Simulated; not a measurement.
**SnSb: stiffness from a series of strains**

```yaml
crystal:
  lattice:
    - [2.15341, 1.24327, 3.57375]
    - [-2.15341, 1.24327, 3.57375]
    - [0.00000, -2.48655, 3.57375]
  atoms:
    - { symbol: Sn, position: [0.00000, 0.00000, 0.00000] }
    - { symbol: Sb, position: [0.50000, 0.50000, 0.50000] }
```

Atoms are numbered in the order listed.

The cell is COD entry 9013158, as deposited and not checked against the literature; nothing was relaxed. It is an old determination, and later ones may differ.

Spin–orbit coupling is left out, though it moves levels of the heavy atoms by tenths of an eV or more.

Computed with DFT, LDA, all-electron LAPW, scalar-relativistic.

Numerical set-up: a Γ-centred 12×12×12 k mesh, Fermi–Dirac smearing of 0.05 eV, basis error target 0.5 meV/atom, no spin polarisation.

The strain is applied along the Cartesian axes of the cell as listed (the other components stay zero). Fractional coordinates are held (clamped ions).

σ is the change of stress from the unstrained cell, whose pressure is -2.36 GPa (positive in compression); in σ tension is positive, so slopes are stress–strain coefficients at that pressure. In a metal the k mesh adds noise.

Only quantities that a quadratic follows smoothly over the whole series are listed; rougher ones are left out.

```csv
εxx = εyy,σzz (GPa),σxx (GPa)
-0.0200,-1.78,-2.54
-0.0100,-0.85,-1.19
0.0000,0.00,0.00
0.0200,1.50,1.98
```

Task: Fit the series and read off the stiffness at zero strain.

Result: Least-squares fits y = p0 + p1 x + p2 x² to the rows give σzz (GPa): p1 = 82, p2 = -350; σxx (GPa): p1 = 113, p2 = -710. So C13 + C23 = 82 GPa and C11 + C12 = 113 GPa, for these axes.

Task: One run, at εxx = εyy = 0.0100, is withheld. Predict its row.

Result: The fits give 0.79, 1.06; the run gave 0.79, 1.05.

Timing: 5 timed runs behind this (inputs of 2 atoms) took 60 to 72 s of wall time each (median 65 s), on one thread of Arm Neoverse V1 or Arm Neoverse V2. Launch command: `dft run input.yaml --threads 1 --pin off --max-ram 3072MiB --backend cpu --events-out ev --progress --plain --runs-dir out`. The hosts were shared, and the program was a development build.
